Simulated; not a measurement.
# GeO2: how the settings move a single-point run

Aim: see which settings change the result for GeO2, by how much, and at what cost.

Method: reference: DFT, r2SCAN, PAW with the program's default frozen-core files, scalar-relativistic.

## (1) The structure to begin with

The structure is trigonal, space group P3_221 (No. 154). Conventional cell: a = 4.976 Å, b = 4.976 Å, c = 5.671 Å, α = 90.00°, β = 90.00°, γ = 120.00°. Around Ge (site symmetry 2) lie 4 O at 1.75 Å. O (site symmetry 1) has 2 Ge at 1.75 Å as nearest neighbours.

Structure file:

```
Ge O
1.0
     4.97631    0.00000    0.00000
    -2.48815    4.30961    0.00000
     0.00000    0.00000    5.67088
Ge O
3 6
Direct
  0.55154 0.55154 0.50000
  0.00000 0.44846 0.83333
  0.44846 0.00000 0.16667
  0.30593 0.39511 0.74468
  0.60489 0.91083 0.41135
  0.08917 0.69407 0.07802
  0.39511 0.30593 0.25532
  0.69407 0.08917 0.92198
  0.91083 0.60489 0.58865
```

## (2) The reference run

The input, input.yaml:

```yaml
crystal:
  lattice:
    - [4.9763055378, 0.0, 0.0]
    - [-2.4881527689, 4.3096070127, 0.0]
    - [0.0, 0.0, 5.670884071]
  atoms:
    - { symbol: Ge, position: [0.55153512, 0.55153512, 0.5] }
    - { symbol: Ge, position: [0.0, 0.44846488, 0.8333333333] }
    - { symbol: Ge, position: [0.44846488, 0.0, 0.1666666667] }
    - { symbol: O, position: [0.30593489, 0.39510652, 0.74468176] }
    - { symbol: O, position: [0.60489348, 0.91082837, 0.4113484267] }
    - { symbol: O, position: [0.08917163, 0.69406511, 0.0780150933] }
    - { symbol: O, position: [0.39510652, 0.30593489, 0.25531824] }
    - { symbol: O, position: [0.69406511, 0.08917163, 0.9219849067] }
    - { symbol: O, position: [0.91082837, 0.60489348, 0.5886515733] }
kpoints:
  mp_grid: { grid: [5, 5, 4] }
  band_path:
    path:
      - [0.0, 0.0, 0.0]
      - [0.5, 0.0, 0.0]
      - [0.3333333333, 0.3333333333, 0.0]
      - [0.0, 0.0, 0.0]
      - [0.0, 0.0, 0.5]
      - [0.5, 0.0, 0.5]
      - [0.3333333333, 0.3333333333, 0.5]
      - [0.0, 0.0, 0.5]
      - [0.5, 0.0, 0.5]
    npoints: 14
scf:
  occupations: { method: fermi_dirac, width: 0.01 }
hamiltonian:
  xc: r2scan
  pseudopotentials: { kind: paw }
output:
  forces: true
  stress: true
  eigenvalues: true
  efg: { contact_densities: true }
  populations: true
  bader: true
  dos: { projected: true, de: 0.2, e_range: [-14, 8] }
  write_density: true
  write_potential: true
  elf: true
  volumetric_format: npy
```

Run with:

```
> dft run input.yaml --threads 4 --pin off --max-ram 10240MiB --backend cpu --events-out ev --progress --plain --runs-dir out
```

## (3) Again, with eigensolver.kind davidson, ecutrho_ratio 12, basis.precision f64

input.yaml: that of step 2 with these lines changed.

```diff
@@ -31,2 +31,3 @@
   occupations: { method: fermi_dirac, width: 0.01 }
+  eigensolver: { kind: davidson }
 hamiltonian:
@@ -40,7 +41,4 @@
   populations: true
-  bader: true
-  dos: { projected: true, de: 0.2, e_range: [-14, 8] }
-  write_density: true
-  write_potential: true
-  elf: true
-  volumetric_format: npy
+basis:
+  ecutrho_ratio: 12
+  precision: f64
```

Before running it: what results should come out? Wanted: for each run, ending; energy change; pressure; gap; force.

As calculated:

| run | ending | energy change | pressure (GPa) | gap (eV) | force (eV/Å) | cycles | time |
| --- | --- | --- | --- | --- | --- | --- | --- |
| reference | converged | 0 | -0.7 | 4.17 | 0.08 | 7 | 48 s |
| 1: eigensolver.kind davidson, ecutrho_ratio 12, basis.precision f64 | converged | 0.0 meV/atom | -0.7 | 4.17 | 0.08 | 7 | 32 s |

Times don't compare one to one where runs were asked for different outputs or read a saved state (see the inputs); cycles may leave out searches for a lower state.

Residual by cycle in the longest SCF loop of each run; runs are numbered as in the table. The quantity is the density residual dr2, in eV.

```csv
cycle,reference,run 1
1,0.051,0.0504
2,0.0143,0.0147
3,0.00118,0.00117
4,9.1e-5,8.6e-5
5,6.6e-6,5.4e-6
6,8.1e-7,2.9e-7
7,3.0e-8,2.5e-8
```

**Reading.** Changing the solver, numerical grids and arithmetic precision leaves the energy as it was (0.0 meV/atom).

The gaps are Kohn-Sham values of a semilocal functional, not quasiparticle or optical gaps.

Of two timed runs behind this (inputs of 9 atoms), the shorter took 32 s of wall time and the longer 48 s, on 4 threads of Arm Neoverse V1. The hosts were shared, so the times are rough. The program was a development build.
